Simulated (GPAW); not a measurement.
The system is Si.

```
Si
1.0
     0.00000    2.72185    2.72185
     2.72185    0.00000    2.72185
     2.72185    2.72185    0.00000
Si
2
Direct
  0.50000 0.50000 0.50000
  0.75000 0.75000 0.75000
```

| Quantity | Value |
| --- | --- |
| Program | GPAW 26.7.0 |
| Task | relaxation of cell and atoms |
| Functional | PBEsol |
| Dispersion | D3(BJ) |
| Potentials or basis | PAW data sets generated in the run's folder for this functional |
| Cutoff | 600 eV |
| Basis | pw |
| k mesh | 8 × 8 × 8 |
| Occupations | fermi-dirac, width 0.05 eV |
| Spin | no spin polarisation |

At the start: pressure -2.2 GPa; volume 20.16 Å³/atom.

Task: How do energy, volume and symmetry change on relaxing?

Result: Over 3 steps the energy falls by 3.2 meV/atom and the volume is 19.68 Å³/atom (-2.4 %); space group Fd-3m (No. 227, to 0.05 Å).

The path:
```
step  energy change (eV)  largest force (eV/Å)  pressure (GPa)  volume (Å³)
   1              0.0000                0.0000           -2.15        40.33
   2             -0.0028                0.0000           -1.65        40.10
   3             -0.0065                0.0000            0.06        39.36
```

Final structure:
```cif
data_structure
_symmetry_space_group_name_H-M 'P 1'
_symmetry_Int_Tables_number 1
_cell_length_a 3.8182
_cell_length_b 3.8182
_cell_length_c 3.8182
_cell_angle_alpha 60.000
_cell_angle_beta 60.000
_cell_angle_gamma 60.000
_cell_volume 39.36
loop_
_atom_site_label
_atom_site_type_symbol
_atom_site_fract_x
_atom_site_fract_y
_atom_site_fract_z
_atom_site_occupancy
Si1 Si 0.50000 0.50000 0.50000 1
Si2 Si 0.75000 0.75000 0.75000 1
```

Caveat: the real-space grid changes only in steps as the cell moves.

Time and hardware: the PBEsol+D3(BJ) cell relaxation behind this (2 atoms in its input) took 59 s of wall time on one thread of Intel Xeon at 2.5 GHz (Skylake/Cascade Lake). The host was shared with other jobs, which can slow a run.
